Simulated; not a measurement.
# FeN (F-43m): one cell under locks on the spin (series 3)

Aim: hold or release the moments of FeN (F-43m) in several ways at one fixed cell, and compare the energies. Cell and atoms stay fixed.

Method: DFT LDA+U (U_eff = 1 eV on Fe d), plane waves, PAW.

2 further runs of the same task are left out: 2 that didn't finish.

**1. Starting point**

The structure is cubic, space group F-43m (No. 216). Conventional cell: a = 4.307 Å, b = 4.307 Å, c = 4.307 Å, α = 90.00°, β = 90.00°, γ = 90.00°. Fe (site symmetry -43m) is surrounded by 4 N at 1.86 Å. Around N (site symmetry -43m) lie 4 Fe at 1.86 Å.

Structure file:

```cif
data_structure
_symmetry_space_group_name_H-M 'F-43m'
_symmetry_Int_Tables_number 216
_cell_length_a 4.3070
_cell_length_b 4.3070
_cell_length_c 4.3070
_cell_angle_alpha 90.000
_cell_angle_beta 90.000
_cell_angle_gamma 90.000
_cell_volume 79.90
loop_
_atom_site_label
_atom_site_type_symbol
_atom_site_symmetry_multiplicity
_atom_site_Wyckoff_symbol
_atom_site_fract_x
_atom_site_fract_y
_atom_site_fract_z
_atom_site_occupancy
Fe1 Fe 4 a 0.00000 0.00000 0.00000 1
N1 N 4 c 0.25000 0.25000 0.25000 1
```

The runs: antiferromagnetic directions held; ferromagnetic start, free, default search; site moments held (series factor 0.6; the input gives the size); antiferromagnetic site moments held at first, then free.

An earlier series on this cell reached its lowest free state from «ferromagnetic start, free, natural orbitals of the symmetric run filled by rank», perhaps among other starts (it ended without moments).

**2. Antiferromagnetic directions held**

Input file input.yaml:

```yaml
crystal:
  lattice:
    - [0.0, 2.1535007, 2.1535007]
    - [2.1535007, 0.0, 2.1535007]
    - [4.3070014, 4.3070014, 0.0]
  atoms:
    - { symbol: Fe, position: [0.0, 0.0, 0.0], spin: 5.0 }
    - { symbol: "N", position: [0.75, 0.75, 0.375] }
    - { symbol: Fe, position: [0.0, 0.0, 0.5], spin: -5.0 }
    - { symbol: "N", position: [0.75, 0.75, 0.875] }
basis:
  ecutwfc: 420
  ecutrho_ratio: 4
kpoints:
  mp_grid: { grid: [8, 8, 8] }
hamiltonian:
  xc: lda
  hubbard:
    sites:
      - { site: 0, l: d, u_eff: 1.0, starting_ns: [{ spin: up, occupation_matrix: s0up }, { spin: down, occupation_matrix: s0down }] }
      - { site: 2, l: d, u_eff: 1.0, starting_ns: [{ spin: up, occupation_matrix: s2up }, { spin: down, occupation_matrix: s2down }] }
    occupation_matrices:
      s0up:
        matrix:
          - [0.97, 0.0, 0.0, 0.0, 0.0]
          - [0.0, 0.97, 0.0, 0.0, 0.0]
          - [0.0, 0.0, 0.97, 0.0, 0.0]
          - [0.0, 0.0, 0.0, 0.97, 0.0]
          - [0.0, 0.0, 0.0, 0.0, 0.97]
      s0down:
        matrix:
          - [0.02, 0.0, 0.0, 0.0, 0.0]
          - [0.0, 0.02, 0.0, 0.0, 0.0]
          - [0.0, 0.0, 0.02, 0.0, 0.0]
          - [0.0, 0.0, 0.0, 0.02, 0.0]
          - [0.0, 0.0, 0.0, 0.0, 0.02]
      s2up:
        matrix:
          - [0.02, 0.0, 0.0, 0.0, 0.0]
          - [0.0, 0.02, 0.0, 0.0, 0.0]
          - [0.0, 0.0, 0.02, 0.0, 0.0]
          - [0.0, 0.0, 0.0, 0.02, 0.0]
          - [0.0, 0.0, 0.0, 0.0, 0.02]
      s2down:
        matrix:
          - [0.97, 0.0, 0.0, 0.0, 0.0]
          - [0.0, 0.97, 0.0, 0.0, 0.0]
          - [0.0, 0.0, 0.97, 0.0, 0.0]
          - [0.0, 0.0, 0.0, 0.97, 0.0]
          - [0.0, 0.0, 0.0, 0.0, 0.97]
    ns_hold: { iters: 8 }
scf:
  occupations: { method: gaussian, width: 0.05 }
  lower_state_search: "off"
  max_iter: 150
output:
  forces: true
  stress: true
  eigenvalues: true
  populations: true
  hubbard: { sites: [{ site: 0, l: d }, { site: 2, l: d }] }
magnetization:
  spin_polarized: true
  spin_locking: { lock_directions: true }
```

At this filling each channel is wholly full or empty, so no choice of orbitals remains. The typed matrices put 0.97 on the chosen orbitals and 0.02 on the others, and are held for 8 cycles. The lock stays on to the end, so the result is a constrained state.

On the command line:

```console
$ dft run input.yaml --threads 2 --pin off --max-ram 3072MiB --backend cpu --events-out ev --progress --plain --runs-dir out
```

Output, cut to the lines that bear on the results:

```text
Warning: output.stress: scf.convergence.dr2_threshold = 1e-7 eV (the SCF's general default) is looser than the 4e-10 eV advised for a printed stress (1e-10 eV for each atom of the cell: 4). What an SCF threshold leaves in a stress goes as its square root, and in the free energy as the [...]
Warning: output.stress: the lock of the moments that magnetization.spin_locking holds to the close lets an SCF meet its threshold on dr2 anywhere within the lock's freeze window, and the stress can move with the moments there: no threshold on dr2 bounds that. The window is the square root [...]
Warning: RAYON_NUM_THREADS=2 ignored (pool sized by the plan → 2); use --threads N
Fe: projections on atomic orbitals take those of the free atom [Ne] 3s2 3p6 3d6 4s2, of charge +0.00 (hamiltonian.pseudopotentials.projection_atoms); the dataset's partial waves leave at most 1.1e-6 of an orbital's norm unspanned inside its sphere
N: projections on atomic orbitals take those of the free atom [He] 2s2 2p3, of charge +0.00 (hamiltonian.pseudopotentials.projection_atoms); the dataset's partial waves leave at most 9.3e-9 of an orbital's norm unspanned inside its sphere
[...]
Pseudopotentials: kind: paw
Pseudopotential: Fe, paw, valence charge 16, recommended cutoff 420 eV (normal), Fe.paw
Pseudopotential: N, paw, valence charge 5, recommended cutoff 420 eV (normal), N.paw
Functional definition: SPW92
[...]
Crystal: 4 atoms, lattice volume = 39.948 Å³
Basis set: ecut = 420 eV, 779 PW (Γ)
Bands: 32, of which v1, the nominal top of the filled ones, is band 21 counted from 1 (20 counted from 0)
Symmetry: 6 space group operations
Space group: R3m (ITA 160), of the structure as read, at distance tolerance 3.4e-5 Å
Magnetic group: BNS 160.68 (UNI 1298), of the structure as read, at distance tolerance 3.4e-5 Å
k-points: 65 of 512 (time reversal used)
[...]
WARN: the starting moments were not kept: the SCF closed with an absolute magnetisation of 3.4e-5 μB, where they sum to 10 μB in size (2 sites). That is at most 0.1 of that sum. Measured as dr2_m measures the in/out step, that magnetisation stands 8.9e-10 eV from none, at or under the [...]
--- Stress (GPa, compression-positive) ---
      -29.338724      -0.058792       0.058792
       -0.058792     -29.338724       0.058792
        0.058792       0.058792     -29.338724
  P = ⅓ Tr σ = -29.3387 GPa (-293.387 kbar)
--- Band table (eV; the first three rows and the last of 130) ---
[...]
Occupation matrices written to <dir>
--- Löwdin populations: 4 sites ---
  site symbol       q [e]    m [muB]
     0     Fe     15.3598     0.0000
     1      N      5.5112     0.0000
     2     Fe     15.3598    -0.0000
     3      N      5.5112    -0.0000
  spilling = 0.006139 (of n_electrons = 42.000000)
--- Occupation matrices: 2 shells (run DFT+U table (all-electron-ortho-atomic); ε = 1.28e-4) ---
  Fe0 d_3D: site group Td (-43m); on the run's cell C3v (3m)
  Fe0 d_3D up     Tr n = 3.3500  λ = 0.552 0.553 0.553 0.847 0.847  [xz 0.33 (T2 1.00) T2(1.00)/A1(1.00) | 2× xz 0.33 (T2 1.00) T2(1.00)/E(1.00) | 2× z2 0.50 (E 1.00) E(1.00)/E(1.00)]
  Fe0 d_3D dn     Tr n = 3.3500  λ = 0.552 0.553 0.553 0.847 0.847  [xz 0.33 (T2 1.00) T2(1.00)/A1(1.00) | 2× xz 0.33 (T2 1.00) T2(1.00)/E(1.00) | 2× z2 0.50 (E 1.00) E(1.00)/E(1.00)]
  specified occupation → Fe0 d_3D up: matrix, ‖Δ‖_F = 0.7442, Tr Δ = +1.5000, displaced = 0.7500, d_λ = 0.7442; orbital distance = 0.0000
  specified occupation → Fe0 d_3D dn: matrix, ‖Δ‖_F = 1.4887, Tr Δ = -3.2500, displaced = 1.6250, d_λ = 1.4887; orbital distance = 0.0000
  Fe2 d_3D: site group Td (-43m); on the run's cell C3v (3m)
  Fe2 d_3D up     Tr n = 3.3500  λ = 0.552 0.553 0.553 0.847 0.847  [xz 0.33 (T2 1.00) T2(1.00)/A1(1.00) | 2× xz 0.33 (T2 1.00) T2(1.00)/E(1.00) | 2× z2 0.50 (E 1.00) E(1.00)/E(1.00)]
  Fe2 d_3D dn     Tr n = 3.3500  λ = 0.552 0.553 0.553 0.847 0.847  [xz 0.33 (T2 1.00) T2(1.00)/A1(1.00) | 2× xz 0.33 (T2 1.00) T2(1.00)/E(1.00) | 2× z2 0.50 (E 1.00) E(1.00)/E(1.00)]
  specified occupation → Fe2 d_3D up: matrix, ‖Δ‖_F = 1.4888, Tr Δ = -3.2500, displaced = 1.6250, d_λ = 1.4888; orbital distance = 0.0000
  specified occupation → Fe2 d_3D dn: matrix, ‖Δ‖_F = 0.7442, Tr Δ = +1.5000, displaced = 0.7500, d_λ = 0.7442; orbital distance = 0.0000
  Tr n, λ and their labels are of the run-group-symmetrised matrices; stabiliser: 24 of 24 elements of G0×{1,Θ} (closed), max defect 1.2e-5 at τ = 2.7e-5
```

It took 62 s on 2 threads of Arm Neoverse V2, shared host; peak memory 0.48 GiB.

End state: no gap, pressure -29.3 GPa, no moment over 0.05 μB in any sphere, largest force component 0.01 eV/Å, 6 symmetry operations imposed. The program reports that the typed filling wasn't kept.

How the shells are filled (orbitals counted by the eigenvalues of the occupation matrices):

| shell | channel | electrons | over 0.8 | 0.2 to 0.8 | under 0.2 |
| --- | --- | --- | --- | --- | --- |
| Fe 3d (atom 1) | up | 3.35 | 2 | 3 | 0 |
| Fe 3d (atom 1) | down | 3.35 | 2 | 3 | 0 |

**3. Ferromagnetic start, free, default search**

Input file input.yaml:

```yaml
crystal:
  lattice:
    - [0.0, 2.1535007, 2.1535007]
    - [2.1535007, 0.0, 2.1535007]
    - [4.3070014, 4.3070014, 0.0]
  atoms:
    - { symbol: Fe, position: [0.0, 0.0, 0.0], spin: 5.0 }
    - { symbol: "N", position: [0.75, 0.75, 0.375] }
    - { symbol: Fe, position: [0.0, 0.0, 0.5], spin: 5.0 }
    - { symbol: "N", position: [0.75, 0.75, 0.875] }
basis:
  ecutwfc: 420
  ecutrho_ratio: 4
kpoints:
  mp_grid: { grid: [8, 8, 8] }
hamiltonian:
  xc: lda
  hubbard:
    sites: [{ site: 0, l: d, u_eff: 1.0 }, { site: 2, l: d, u_eff: 1.0 }]
scf:
  occupations: { method: gaussian, width: 0.05 }
output:
  forces: true
  stress: true
  eigenvalues: true
  populations: true
  hubbard: { sites: [{ site: 0, l: d }, { site: 2, l: d }] }
magnetization:
  spin_polarized: true
```

On the command line:

```console
$ dft run input.yaml --threads 2 --pin off --max-ram 3072MiB --backend cpu --events-out ev --progress --plain --runs-dir out
```

Output, cut to the lines that bear on the results:

```text
Warning: where an SCF of this run starts from atoms to list the orders of its open shells, Fe (sites 0, 2, from 0) starts with 4.00 μB on its 3d shell, in the place of the 5.00 μB that the deck gives it: its open shells can hold no more by Hund's first rule. To start from spheres of the [...]
Warning: RAYON_NUM_THREADS=2 ignored (pool sized by the plan → 2); use --threads N
Fe: projections on atomic orbitals take those of the free atom [Ne] 3s2 3p6 3d6 4s2, of charge +0.00 (hamiltonian.pseudopotentials.projection_atoms); the dataset's partial waves leave at most 1.1e-6 of an orbital's norm unspanned inside its sphere
N: projections on atomic orbitals take those of the free atom [He] 2s2 2p3, of charge +0.00 (hamiltonian.pseudopotentials.projection_atoms); the dataset's partial waves leave at most 9.3e-9 of an orbital's norm unspanned inside its sphere
[...]
[... 4 set-up lines as earlier in the session ...]
[...]
Crystal: 4 atoms, lattice volume = 39.948 Å³
Basis set: ecut = 420 eV, 779 PW (Γ)
[...]
WARN: the starting moments were not kept: the SCF closed with an absolute magnetisation of 1.8e-5 μB, where they sum to 10 μB in size (2 sites). That is at most 0.1 of that sum. Measured as dr2_m measures the in/out step, that magnetisation stands 1.8e-10 eV from none, at or under the [...]
        0.058805       0.058805     -29.338794
  P = ⅓ Tr σ = -29.3388 GPa (-293.388 kbar)
--- Band table (eV; the first three rows and the last of 130) ---
[...]
Occupation matrices written to <dir>
--- Löwdin populations: 4 sites ---
  site symbol       q [e]    m [muB]
     0     Fe     15.3598     0.0000
     1      N      5.5112     0.0000
     2     Fe     15.3598     0.0000
     3      N      5.5112     0.0000
  spilling = 0.006139 (of n_electrons = 42.000000)
--- Occupation matrices: 2 shells (run DFT+U table (all-electron-ortho-atomic); ε = 1.32e-3) ---
  Fe0 d_3D: site group Td (-43m); on the run's cell C3v (3m)
  Fe0 d_3D up     Tr n = 3.3500  λ = 0.552 0.553 0.553 0.847 0.847  [3× xz 0.33 (T2 1.00) T2(1.00)/E(0.67) | 2× z2 0.50 (E 1.00) E(1.00)/E(1.00)]
  Fe0 d_3D dn     Tr n = 3.3500  λ = 0.552 0.553 0.553 0.847 0.847  [3× xz 0.33 (T2 1.00) T2(1.00)/E(0.67) | 2× z2 0.50 (E 1.00) E(1.00)/E(1.00)]
  Fe2 d_3D: site group Td (-43m); on the run's cell C3v (3m)
  Fe2 d_3D up     Tr n = 3.3500  λ = 0.552 0.553 0.553 0.847 0.847  [3× xz 0.33 (T2 1.00) T2(1.00)/E(0.67) | 2× z2 0.50 (E 1.00) E(1.00)/E(1.00)]
  Fe2 d_3D dn     Tr n = 3.3500  λ = 0.552 0.553 0.553 0.847 0.847  [3× xz 0.33 (T2 1.00) T2(1.00)/E(0.67) | 2× z2 0.50 (E 1.00) E(1.00)/E(1.00)]
  Tr n, λ and their labels are of the run-group-symmetrised matrices; stabiliser: 24 of 24 elements of G0×{1,Θ} (closed), max defect 8.8e-6 at τ = 2.8e-4
```

Wall time 90 s (2 threads of Arm Neoverse V2, shared host); peak memory 0.89 GiB.

It ends with no gap, pressure -29.3 GPa, no moment over 0.05 μB in any sphere, largest force component 0.01 eV/Å, 12 symmetry operations imposed.

How the shells are filled (orbitals counted by the eigenvalues of the occupation matrices):

| shell | channel | electrons | over 0.8 | 0.2 to 0.8 | under 0.2 |
| --- | --- | --- | --- | --- | --- |
| Fe 3d (atom 1) | up | 3.35 | 2 | 3 | 0 |
| Fe 3d (atom 1) | down | 3.35 | 2 | 3 | 0 |

**4. Site moments held (series factor 0.6; the input gives the size)**

input.yaml, as its differences from that of step 3:

```diff
@@ -6,5 +6,5 @@
   atoms:
-    - { symbol: Fe, position: [0.0, 0.0, 0.0], spin: 5.0 }
+    - { symbol: Fe, position: [0.0, 0.0, 0.0], spin: 3.0 }
     - { symbol: "N", position: [0.75, 0.75, 0.375] }
-    - { symbol: Fe, position: [0.0, 0.0, 0.5], spin: 5.0 }
+    - { symbol: Fe, position: [0.0, 0.0, 0.5], spin: 3.0 }
     - { symbol: "N", position: [0.75, 0.75, 0.875] }
@@ -21,2 +21,4 @@
   occupations: { method: gaussian, width: 0.05 }
+  lower_state_search: "off"
+  max_iter: 150
 output:
@@ -29 +31,2 @@
   spin_polarized: true
+  spin_locking: { lock_spins: true }
```

The lock stays on to the end, so the result is a constrained state.

On the command line:

```console
$ dft run input.yaml --threads 2 --pin off --max-ram 3072MiB --backend cpu --events-out ev --progress --plain --runs-dir out
```

Output, cut to the lines that bear on the results:

```text
Warning: output.stress: scf.convergence.dr2_threshold = 1e-7 eV (the SCF's general default) is looser than the 4e-10 eV advised for a printed stress (1e-10 eV for each atom of the cell: 4). What an SCF threshold leaves in a stress goes as its square root, and in the free energy as the [...]
Warning: output.stress: the lock of the moments that magnetization.spin_locking holds to the close lets an SCF meet its threshold on dr2 anywhere within the lock's freeze window, and the stress can move with the moments there: no threshold on dr2 bounds that. The window is the square root [...]
Warning: RAYON_NUM_THREADS=2 ignored (pool sized by the plan → 2); use --threads N
Fe: projections on atomic orbitals take those of the free atom [Ne] 3s2 3p6 3d6 4s2, of charge +0.00 (hamiltonian.pseudopotentials.projection_atoms); the dataset's partial waves leave at most 1.1e-6 of an orbital's norm unspanned inside its sphere
N: projections on atomic orbitals take those of the free atom [He] 2s2 2p3, of charge +0.00 (hamiltonian.pseudopotentials.projection_atoms); the dataset's partial waves leave at most 9.3e-9 of an orbital's norm unspanned inside its sphere
[...]
[... 1 set-up line as earlier in the session ...]
[...]
        0.025012       0.025012      15.157804
  P = ⅓ Tr σ = 15.1578 GPa (151.578 kbar)
--- Band table (eV; the first three rows and the last of 130) ---
[...]
Occupation matrices written to <dir>
--- Löwdin populations: 4 sites ---
  site symbol       q [e]    m [muB]
     0     Fe     14.8907     3.1783
     1      N      5.9384     0.2774
     2     Fe     14.8907     3.1783
     3      N      5.9384     0.2774
  spilling = 0.008140 (of n_electrons = 42.000000)
--- Occupation matrices: 2 shells (run DFT+U table (all-electron-ortho-atomic); ε = 1.72e-3) ---
  Fe0 d_3D: site group Td (-43m); on the run's cell C3v (3m)
  Fe0 d_3D up     Tr n = 4.7347  λ = 0.922 0.923 0.923 0.983 0.983  [3× xz 0.33 (T2 1.00) T2(1.00)/E(0.67) | 2× z2 0.50 (E 1.00) E(1.00)/E(1.00)]
  Fe0 d_3D dn     Tr n = 1.5140  λ = 0.219 0.219 0.358 0.358 0.359  [2× z2 0.50 (E 1.00) E(1.00)/E(1.00) | 3× xz 0.33 (T2 1.00) T2(1.00)/E(0.67)]
  Fe2 d_3D: site group Td (-43m); on the run's cell C3v (3m)
  Fe2 d_3D up     Tr n = 4.7347  λ = 0.922 0.923 0.923 0.983 0.983  [3× xz 0.33 (T2 1.00) T2(1.00)/E(0.67) | 2× z2 0.50 (E 1.00) E(1.00)/E(1.00)]
  Fe2 d_3D dn     Tr n = 1.5140  λ = 0.219 0.219 0.358 0.358 0.359  [2× z2 0.50 (E 1.00) E(1.00)/E(1.00) | 3× xz 0.33 (T2 1.00) T2(1.00)/E(0.67)]
  Tr n, λ and their labels are of the run-group-symmetrised matrices; stabiliser: 12 of 24 elements of G0×{1,Θ} (closed), max defect 3.5e-15 at τ = 3.6e-4
```

Wall time 26 s (2 threads of Arm Neoverse V2, shared host); peak memory 0.46 GiB.

End state: no gap, pressure 15.2 GPa, moments in spheres Fe 2.99; N 0.08 μB, largest force component 0.01 eV/Å, 12 symmetry operations imposed.

How the shells are filled (orbitals counted by the eigenvalues of the occupation matrices):

| shell | channel | electrons | over 0.8 | 0.2 to 0.8 | under 0.2 |
| --- | --- | --- | --- | --- | --- |
| Fe 3d (atom 1) | up | 4.73 | 5 | 0 | 0 |
| Fe 3d (atom 1) | down | 1.51 | 0 | 5 | 0 |

(Part 1 of 2 ends here.)
